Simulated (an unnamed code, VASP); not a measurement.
# TaN: VASP and the unnamed code over several settings

```
Ta N
1.0
     2.89829    0.00000    0.00000
    -1.44915    2.50999    0.00000
     0.00000    0.00000    2.84404
Ta N
1 1
Direct
  0.00000 0.00000 0.50000
  0.66667 0.33333 0.00000
```

Change from the starting cell: volume scaled by 0.96.

Single points on this cell with VASP 6.6.1 and the unnamed code. Each row is one pair of runs. Alike in all rows: spin: off; k mesh: 10 × 10 × 9; smearing: fermi-dirac, width 0.05 eV; VASP's potentials, cutoff: VASP PAW PBE potentials, release 64 (Ta_pv, N), 520 eV.

| level | unnamed code's potentials, cutoff | gap on the k mesh at the Fermi level (eV), VASP | gap on the k mesh at the Fermi level (eV), the unnamed code | pressure (GPa), VASP | pressure (GPa), the unnamed code | largest component of the traceless stress (GPa), VASP | largest component of the traceless stress (GPa), the unnamed code |
| --- | --- | --- | --- | --- | --- | --- | --- |
| PBE | unnamed-code PAW, 420 eV | none | none | 21.5 | 20.6 | 2.07 | 1.93 |
| r2SCAN | unnamed-code PAW, 500 eV | none | none | 17.7 | 15.8 | 1.85 | 1.67 |
| PBEsol | unnamed-code PAW, 420 eV | none | none | 11.4 | 10.4 | 1.13 | 0.98 |

Pressure (GPa): the two programs differ by at most 1.92; largest component of the traceless stress (GPa): the two programs differ by at most 0.184.

A gap of «none» marks a metal or a gap that the smearing closes.

Caveats: the PAW data sets were made with another functional, which shifts forces and pressure a little (VASP); the pressure holds a Pulay correction of +0.5 GPa for the finite cutoff (unnamed code); the PAW data sets come from PBE, with cores solved anew for the run's functional, which leaves a small shift of forces and pressure (unnamed code).

Wall times: PBEsol single point in the unnamed code, 2 s on one thread; r2SCAN single point in the unnamed code, 2.3 s on 2 threads; PBE single point in the unnamed code, 2.8 s on one thread. They ran on various AMD EPYC, Arm Neoverse and Intel Xeon processors. The hosts were shared, so the times are rough. The unnamed code was a development build.
